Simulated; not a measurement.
The system is CuO.

```
Cu O
1.0
     4.16094    0.00000    0.00000
     0.00000    4.16094    0.00000
     0.00000    0.00000    3.88764
Cu O
3 3
Cartesian
  2.0805 0.0000 1.9438
  0.0000 2.0805 1.9438
  0.0000 0.0000 0.0000
  0.0000 0.0000 1.9438
  2.0805 0.0000 0.0000
  0.0000 2.0805 0.0000
```

Measurements of this composition are mostly on another form, of space group No. 15.

A run of the program on this cell left the log below. Logs are shortened: lines on timing, memory, paths and dates and some standing lists are left out, and cuts for length are marked.

```text
Warning: RAYON_NUM_THREADS=2 ignored (pool sized by the plan → 2); use --threads N
Engine: dft, aarch64-unknown-linux-gnu
Pseudopotentials: kind: paw
Pseudopotential: Cu, paw, valence charge 19, recommended cutoff 420 eV (normal), Cu.paw
Pseudopotential: O, paw, valence charge 6, recommended cutoff 420 eV (normal), O.paw
Functional definition: PBE
  parameter kappa = 0.804
  parameter beta = 0.06672455060314922
  exchange = pbe_x(kappa = kappa, mu = beta*pi^2/3)
  correlation = pbe_c(beta = beta)
Crystal: 6 atoms, lattice volume = 67.308 Å³
Basis set: ecut = 420 eV, 1309 PW (Γ), exchange–correlation on 60×60×54 points (8 copies of the dense FFT grid, shifted against one another)
Bands: 45, of which v1, the nominal top of the filled ones, is band 38 counted from 1 (37 counted from 0)
Symmetry: 16 space group operations
Space group: P4/mmm (ITA 123), of the structure as read, at distance tolerance 4.1e-5 Å
k-points: 40 of 343
Non-local potential: Cu, projectors of the file, l = 0: 3, l = 1: 2, l = 2: 3, l = 3: 1
Non-local potential: O, projectors of the file, l = 0: 2, l = 1: 2, l = 2: 1
PAW form: soft (Blöchl's): semilocal exchange-correlation on the pseudo side does not see the compensation charge
[... 135 lines left out ...]
--- Forces (eV/Å), atoms counted from 1 ---
  atom   1  Cu     0.00000000     0.00000000     0.00000000
  atom   2  Cu    -0.00000000     0.00000000     0.00000000
  atom   3  Cu     0.00000000    -0.00000000     0.00000000
  atom   4  O      0.00000000     0.00000000     0.00000000
  atom   5  O      0.00000000     0.00000000     0.00000000
  atom   6  O      0.00000000    -0.00000000     0.00000000
  max |Σ_I F_I| component: 1.63e-28 eV/Å
--- Stress (GPa, compression-positive) ---
       19.991219       0.000000       0.000000
        0.000000      19.991219       0.000000
        0.000000       0.000000      19.999269
  P = ⅓ Tr σ = 19.9939 GPa (199.939 kbar)
--- Band table (eV; the first three rows and the last of 40) ---
  k-point 0: bands = ["-100.8479", "-100.3087", "-100.3061", "-58.2258", "-58.2258", "-58.2169", "-57.7899", "-57.7899", "-57.7706", "-57.7680", "-57.5340", "-57.5340", "-8.7078", "-6.2974", "-5.6241", "5.3036", "5.5332", "5.5332", "8.2976", "8.2976", "8.5814", "8.6469", "8.6696", "8.6807", "8.6807", "8.9978", "9.4373", "9.4563", "9.5457", "9.8229", "9.8229", "10.0633", "10.1606", "10.1606", "10.4172", "10.5141", "10.5244", "10.5244", "10.7094", "13.5024", "18.9141", "20.5464", "21.3953", "21.3953", "23.7510"]
  k-point 1: bands = ["-100.8479", "-100.3087", "-100.3061", "-58.2258", "-58.2258", "-58.2168", "-57.7900", "-57.7900", "-57.7707", "-57.7680", "-57.5340", "-57.5340", "-8.6366", "-6.3166", "-5.5825", "5.0864", "5.5603", "5.5603", "7.7649", "7.7649", "7.8595", "7.9313", "8.6134", "8.6864", "9.1707", "9.1707", "9.4054", "9.5884", "9.5884", "9.6698", "10.0541", "10.1900", "10.1900", "10.2217", "10.4173", "10.8791", "10.8793", "10.8793", "11.0213", "14.1216", "19.2131", "20.9584", "21.1437", "21.1437", "22.6221"]
  k-point 2: bands = ["-100.8479", "-100.3087", "-100.3061", "-58.2256", "-58.2256", "-58.2167", "-57.7901", "-57.7901", "-57.7710", "-57.7680", "-57.5340", "-57.5340", "-8.4626", "-6.3752", "-5.4864", "4.7428", "5.6416", "5.6416", "6.5338", "6.9638", "7.1714", "7.1714", "8.6970", "8.7218", "9.1999", "9.1999", "9.3222", "9.7047", "9.7047", "9.7543", "10.0087", "10.3723", "10.3723", "10.4177", "10.7863", "11.1355", "11.3743", "11.3743", "11.7212", "15.5285", "19.7566", "20.6141", "20.6141", "21.8150", "22.0640"]
  k-point 39: bands = ["-100.8479", "-100.3074", "-100.3073", "-58.2259", "-58.2259", "-58.2173", "-57.8008", "-57.7783", "-57.7693", "-57.7692", "-57.5445", "-57.5243", "-7.9435", "-5.7547", "-5.6991", "3.3653", "3.8228", "3.8266", "6.1148", "6.2616", "6.2779", "6.3054", "6.6117", "9.3880", "9.3927", "9.4545", "9.7391", "9.8388", "9.8458", "9.9963", "10.4891", "10.7583", "10.9773", "11.4758", "12.1352", "13.1198", "13.4126", "13.4338", "13.6146", "13.8374", "19.4464", "20.7407", "20.7648", "21.8078", "21.8316"]
--- Relaxed structure (6 steps of the walk, 6 accepted, 2 SCFs on fresh bases) ---
  F+E_penalty+E_count = -21571.72667656 eV   max|allowed force component| = 1.244e-28 eV/Å   (the final SCF, on the basis selected at the relaxed cell)
  cell:  # Å, volume = 60.0094 Å³
    - [3.9374963158171585, 1.1450867056944668e-33, -2.9550620536743185e-33]
    - [1.9331033633766805e-33, 3.9374963158171585, -1.021959102931621e-33]
    - [-2.760966144703429e-33, -9.548359306565796e-34, 3.8706058692589114]
  atoms:
    - { symbol: Cu, position: [0.49999999999999994, -1.3560342018990649e-37, 0.49999999999999994] }
    - { symbol: Cu, position: [-1.0759848884943093e-33, 0.49999999999999994, 0.49999999999999994] }
    - { symbol: Cu, position: [1.2560775307915112e-33, 1.1074279315508423e-35, 0.0] }
    - { symbol: O, position: [-4.800304573297347e-34, -1.0079854234115833e-35, 0.49999999999999994] }
    - { symbol: O, position: [0.49999999999999994, -7.277383550191278e-36, 0.0] }
    - { symbol: O, position: [6.901140560589357e-34, 0.49999999999999994, 2.1382117680737565e-50] }
```

Problem. Write the input and the command behind it.

Solution. Relaxation of cell and atoms with PBE, no spin polarisation. The files as run (others can give the same):

input.yaml
```yaml
crystal:
  lattice:
    - [4.160937, 0.0, 0.0]
    - [0.0, 4.160937, 0.0]
    - [0.0, 0.0, 3.887643]
  atoms:
    - { symbol: Cu, position: [0.5, 0.0, 0.5] }
    - { symbol: Cu, position: [0.0, 0.5, 0.5] }
    - { symbol: Cu, position: [0.0, 0.0, 0.0] }
    - { symbol: O, position: [0.0, 0.0, 0.5] }
    - { symbol: O, position: [0.5, 0.0, 0.0] }
    - { symbol: O, position: [0.0, 0.5, 0.0] }
hamiltonian:
  xc: pbe
  pseudopotentials: { kind: paw }
kpoints:
  mp_grid: { grid: [7, 7, 7] }
scf:
  occupations: { method: fermi_dirac, width: 0.05 }
output:
  forces: true
  stress: true
  eigenvalues: true
relax:
  f_tol: 0.01
  max_steps: 40
  cell: { stress_tol: 0.05, p_target: 20.0 }
```

Potentials or basis: built-in PAW.
Run with:
```sh
$ dft run input.yaml --threads 2 --pin off --max-ram 5632MiB --backend cpu --events-out ev --progress --plain --runs-dir out
```

Caveat: the plane-wave basis is chosen anew once the cell has moved, so the energies of steps on either side of that aren't comparable; the pressure holds a Pulay correction of +0.7 GPa for the finite cutoff; an odd number of electrons without spin polarisation forces a metal; a magnetic or distorted state may lie lower; the run has no spin polarisation; semilocal functionals often make such compounds metallic where correlation or magnetic order opens a gap, which also shifts bond lengths.

The PBE cell relaxation behind this (6 atoms in its input) took 33 s of wall time on 2 threads of Arm Neoverse V1, with a peak memory of 0.41 GiB. The host was shared with other jobs. The program was a development build.
